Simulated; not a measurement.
## Levels of theory for Na3P (P6_3/mmc)

All numbers come from an electronic-structure code. (Simulation; spin polarisation is off.)

The cell is Na3P (P6_3/mmc) from a database of computed structures; cell and atoms were relaxed with r2SCAN. Space group P6_3/mmc (No. 194), hexagonal; conventional cell a = 4.929 Å, c = 8.774 Å, 23.07 Å³ an atom. Na has 3 P at 2.85 Å; Na has 4 P at 2.90–3.21 Å and 1 Na at 2.97 Å; P has 11 Na at 2.85–3.21 Å.

Relaxed lattice by functional, symmetry kept:
```
functional  k mesh  a (Å)  c (Å)  volume (Å³/atom)
       PBE   6×6×4  4.967  8.850             23.64
    r2SCAN   6×6×4  4.929  8.774             23.07
    PBEsol   6×6×4  4.925  8.766             23.01
       LDA   6×6×4  4.835  8.611             21.79
```

Band edges at fixed r2SCAN geometry:

| level | k mesh | gap (eV) | kind | edges | least direct gap (eV) |
| --- | --- | --- | --- | --- | --- |
| LDA | 6×6×4 | 0.37 | direct | Γ | 0.37 |
| PBE | 6×6×4 | 0.48 | direct | Γ | 0.48 |
| r2SCAN | 6×6×4 | 0.98 | direct | Γ | 0.98 |
| r2SCANh | 6×6×2 | 1.38 | direct | Γ | 1.38 |
| HSE06 | 6×6×2 | 1.10 | direct | Γ | 1.10 |
| PBE0 | 6×6×2 | 1.68 | direct | Γ | 1.68 |

PBE: smearing of 0.02 eV; the others have fixed occupations.
Wave cutoffs: 420 eV, 500 eV (r2SCAN, r2SCANh).

With HSE06 the gap is 1.10 eV and direct, at Γ.

r2SCAN covers 81 % of the step from PBE to HSE06. Among these functionals the gap stays direct.

r2SCAN (ground state on 6×6×4): ε∞: 6.34 along x and y, 6.51 along z. Born charges, averaged over directions: Na +0.88 to +0.93, P -2.74 e. PBE (ground state on 6×6×4): The clamped-ion dielectric constant comes out as 8.2 along x and y, 8.1 along z. Born charges, averaged over directions: Na +0.89 to +0.96, P -2.80 e. The program warns that the response isn't settled on this k mesh.

On the PBEsol cell (a = 4.925 Å, c = 8.766 Å), with PBEsol: All optical modes at Γ are real, from 86 to 233 cm⁻¹ without the longitudinal term; this says nothing of other wave vectors. With the long-range field the highest mode reaches 259 cm⁻¹. By the program's warning the force constants, and with them frequencies and ε⁰, aren't converged on this mesh. The clamped-ion dielectric constant comes out as 8.39 along x and y, 8.22 along z. With the ions relaxed, ε⁰ is 15.7 along x and y, 13.9 along z. Born charges, averaged over directions: Na +0.89 to +0.96, P -2.80 e.

The meshes of the hybrids are coarse, so their gaps aren't converged to the digits shown.

Timing: 13 timed runs behind this took 3.5 s to 4.4 min of wall time each (median 21 s), on 2 threads of AMD EPYC 7R13 (Zen 3), plus one NVIDIA H100 GPU for 3 of the runs. Among them: LDA single point (8 atoms), 3.5 s on 2 threads; PBE band structure (8 atoms), 6.5 s on 2 threads; LDA relaxation (8 atoms), 8.8 s on 2 threads; r2SCAN relaxation (8 atoms), 21 s on 2 threads; HSE06 single point (8 atoms), 32 s on one NVIDIA H100 GPU, with 2 threads; PBEsol phonon run, 3.7 min on 2 threads. Launch command of the longest: `dft run input.yaml --threads 2 --pin off --max-ram 18432MiB --backend cpu --events-out ev --progress --plain --runs-dir out`. The times give a sense of scale, and aren't a controlled comparison. The hosts were shared with other jobs. The program was a development build.
